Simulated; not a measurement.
**Gradients around a point defect in TiO2 with Ga replacing Ti**

Defect: Ga replacing Ti, cell charge -1, 36 atoms; a supercell of TiO2 (rutile type, P4_2/mnm) built from an entry of the Crystallography Open Database (COD), with the ions relaxed around the defect (PBE).

```cif
data_Ti11GaO24
_symmetry_space_group_name_H-M 'Pmmm'
_symmetry_Int_Tables_number 47
_cell_length_a 6.4969
_cell_length_b 6.4969
_cell_length_c 8.8770
_cell_angle_alpha 90.000
_cell_angle_beta 90.000
_cell_angle_gamma 90.000
loop_
_atom_site_label
_atom_site_type_symbol
_atom_site_symmetry_multiplicity
_atom_site_Wyckoff_symbol
_atom_site_fract_x
_atom_site_fract_y
_atom_site_fract_z
Ga Ga 1 a 0.0000 0.0000 0.0000
Ti2 Ti 2 q 0.0000 0.0000 0.3308
Ti4 Ti 1 f 0.5000 0.5000 0.0000
Ti5 Ti 2 t 0.5000 0.5000 0.3335
Ti7 Ti 2 s 0.5000 0.0000 0.1645
Ti8 Ti 1 d 0.5000 0.0000 0.5000
Ti10 Ti 2 r 0.0000 0.5000 0.1664
Ti11 Ti 1 g 0.0000 0.5000 0.5000
O13 O 2 i 0.3064 0.0000 0.0000
O14 O 4 w 0.3052 0.0000 0.3338
O16 O 2 k 0.8034 0.5000 0.0000
O17 O 4 x 0.8029 0.5000 0.3345
O19 O 4 v 0.5000 0.3051 0.1668
O20 O 2 p 0.5000 0.3045 0.5000
O22 O 4 u 0.0000 0.8005 0.1703
O23 O 2 n 0.0000 0.8035 0.5000
```

One atom of each set is listed.

Level of theory: DFT, PBE, plane waves and PAW (field gradients read without the response of the frozen cores, which leaves them typically 4 to 6 % off), scalar-relativistic, 420 eV cutoff, Γ-centred 4×4×3 k-points, Fermi–Dirac smearing 0.01 eV, cell charge -1.

C_Q = eQV_zz/h, which is 24.18 MHz for Q = 1 b and V_zz = 10²¹ V/m²; η = (V_xx − V_yy)/V_zz.

Moments used: Q(69Ga) = 171.0 mb; Q(17O) = -25.58 mb; Q(47Ti) = 302.0 mb.

(1) What gradients do the nuclei at and around the defect feel?

## Answers

(1) The run is not spin-polarised.

```
site  atoms alike  distance (Å)  V_zz (10²¹ V/m²)     η  C_Q (MHz)
  Ga            1          0.00             -1.50  0.38      -6.22
 O13            2          1.99              4.60  0.56      -2.84
 O22            4          1.99              3.67  0.94      -2.27
 Ti2            2          2.94             -2.43  0.53      -17.7
 O16            2          3.49             -2.77  0.93       1.71
 Ti7            2          3.56             -2.69  0.53      -19.7
 O14            4          3.57             -2.41  0.98       1.49
Ti10            2          3.57              2.23  0.48       16.3
 O19            4          4.08             -2.61  1.00       1.61
 Ti8            1          5.50             -2.63  0.42      -19.2
 O20            2          5.85             -2.74  0.92       1.69
```

The nearest sites are listed, then the nearest (where missing) and the farthest of each element: 11 of 16 sites, with |V_zz| up to 3.01 on the others.

In the pure host the sites of O and Ti aren't cubic and carry a gradient already, which isn't given here, so their values aren't the defect's effect alone.

The impurity has 6 O at 1.99 Å.

The defect repeats with the cell of 36 atoms, so it feels its images. O16, Ti7, Ti10, O19, Ti8 and O20 lie about as near to a second image as to the first, so V_zz and η there (zeros too) aren't those beside a lone defect. The relaxation keeps the site symmetry mmm of the start, so the impurity can't leave its site; a start off the site could end lower. A uniform background compensates the cell's charge. Where η is near 1 the sign of V_zz means little.

Time and hardware: the run behind this (36 atoms in its input) took 49 s (wall time) on 4 threads of Intel Xeon 6975P-C (Granite Rapids), with a peak memory of 2.3 GiB. The command was `dft run input.yaml --threads 4 --pin off --max-ram 8192MiB --backend cpu --events-out ev --progress --plain --runs-dir out`. The machine was shared, and the program was a development build.
